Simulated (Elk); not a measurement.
RbH under changes of volume

One of the cells (28.053 Å³/atom); the others are scaled copies at fixed shape and fractional positions:

```
Rb H
1.0
     0.00000    3.03849    3.03849
     3.03849    0.00000    3.03849
     3.03849    3.03849    0.00000
Rb H
1 1
Cartesian
  0.0000 0.0000 0.0000
  3.0385 3.0385 3.0385
```

```yaml
Program: Elk 11.2.3 (patched build)
Functional: PBE
Potentials_or_basis: APW+lo converged
rgkmax: 10
k_mesh: 8 × 8 × 8
Occupations: fermi-dirac, width 0.05 eV
Spin: no spin polarisation
```

```csv
volume (Å³/atom),energy over the lowest point (meV/atom),gap on the mesh (eV)
25.852,4.64,2.89
26.402,2.11,2.90
26.953,0.55,2.91
28.053,0.00,2.93
28.603,0.86,2.93
29.153,?,?
```

Q: What does the run at 29.153 Å³/atom give?

A: Energy over the lowest point 2.38 meV/atom; gap on the mesh 2.93 eV.

Worked out: A Birch-Murnaghan fit of order 3 (a polynomial in V^(-2/3)) to the other rows has its minimum at 27.69 Å³/atom with B0 = V·E''(V) = 11.4 GPa and B' = 3.7. It gives 2.39 meV/atom at 29.153 Å³/atom, against the run's 2.38. A straight line through the other rows of the gap, of slope 0.421 eV per unit of ln V (its deformation potential), extrapolates to 2.94 eV, against the run's 2.93.

Energies are extrapolated to zero smearing.

A mesh can miss the band edges. Spin-orbit coupling on Rb is left out.

Timing: 6 timed runs behind this (PBE equation of state; inputs of 2 atoms) needed 35 to 39 s of wall time each (median 37 s), on 4 threads of AMD EPYC 9R14 (Zen 4). Launch command: `OMP_NUM_THREADS=4 elk`. The hosts were shared, so the times are rough.
